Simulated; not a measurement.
# BiAu2 (Fd-3m): other levels of theory at one geometry

One table from this session's results is given with a row withheld; the runs are named, their logs left out.

Program: an electronic-structure code. Level of theory: DFT at several levels, plane waves, PAW. These are calculated values, not measurements.

3 further runs of the same task are left out: 2 that didn't finish, 1 set aside as unsound or not needed. Runs told in other sessions of the task aren't counted.

## The structure to begin with

It takes space group Fd-3m (No. 227, cubic). Conventional cell: a = 8.084 Å, b = 8.084 Å, c = 8.084 Å, α = 90.00°, β = 90.00°, γ = 90.00°. Bi (site symmetry -43m) has 12 Au at 3.35 Å and 4 Bi at 3.50 Å in its first shell of neighbours. Au (site symmetry -3m) has 6 Au at 2.86 Å and 6 Bi at 3.35 Å in its first shell of neighbours.

As a file:

```
Bi Au
1.0
     0.00000    4.04207    4.04207
     4.04207    0.00000    4.04207
     4.04207    4.04207    0.00000
Bi Au
2 4
Direct
  0.50000 0.50000 0.50000
  0.75000 0.75000 0.75000
  0.12500 0.12500 0.12500
  0.62500 0.12500 0.12500
  0.12500 0.12500 0.62500
  0.12500 0.62500 0.12500
```

This cell comes from an earlier session at PBE: 22.013 Å³/atom at 0.02 GPa, on a 6×6×6 mesh, metallic.

Levels to run: PBE+SOC; r²SCAN; PBEsol; LDA. Hardware: 4 threads of Arm Neoverse V2, shared host.

The first run:

input.yaml reads:

```yaml
crystal:
  lattice:
    - [0.0, 4.0420662563, 4.0420662563]
    - [4.0420662563, 0.0, 4.0420662563]
    - [4.0420662563, 4.0420662563, 0.0]
  atoms:
    - { symbol: Bi, position: [0.5, 0.5, 0.5] }
    - { symbol: Bi, position: [0.75, 0.75, 0.75] }
    - { symbol: Au, position: [0.125, 0.125, 0.125] }
    - { symbol: Au, position: [0.625, 0.125, 0.125] }
    - { symbol: Au, position: [0.125, 0.125, 0.625] }
    - { symbol: Au, position: [0.125, 0.625, 0.125] }
basis:
  ecutwfc: 420
  ecutrho_ratio: 4
kpoints:
  mp_grid: { grid: [6, 6, 6] }
hamiltonian:
  xc: pbe
scf:
  occupations: { method: gaussian, width: 0.05 }
output:
  forces: true
  stress: true
  eigenvalues: true
  populations: true
  dos: { projected: true, de: 0.02 }
  write_density: true
  write_potential: true
  elf: true
  volumetric_format: npy
magnetization:
  noncollinear: true
  spin_orbit: true
```

Run with:

```bash
$ dft run input.yaml --threads 4 --pin off --max-ram 7168MiB --backend cpu --events-out ev --progress --plain --runs-dir out
```

Steps of the session up to this table: PBE+SOC; r²SCAN; PBEsol; LDA.

One table of the session follows, with a row left open; its other results are not shown here.

| level | pressure (GPa) |
| --- | --- |
| PBE | 0.0 |
| LDA | -8.4 |
| PBEsol | -5.6 |
| PBE+SOC | 0.1 |
| r²SCAN | ? |

**Question.** Estimate the row for r²SCAN.

The run gave: pressure (GPa): -2.2. In the column «pressure (GPa)» it lies between PBEsol (-5.6) and PBE (0.0).

The pressure runs from -8.4 GPa (LDA) to 0.1 GPa (PBE+SOC); a negative pressure means that level wants a smaller cell, a positive one a larger cell. Total energies of different levels have different zeros and can't be compared.

Wall-clock times with 6 atoms in the input: LDA single point, 2.1 s; PBEsol single point, 2.1 s; r2SCAN single point, 5.8 s; PBE single point, 19 s; PBE single point with spin-orbit coupling, 23 s. They ran on 4 threads of Arm Neoverse V2. This isn't a like-for-like benchmark. The machines were shared, so the times are rough. The program was a development build.
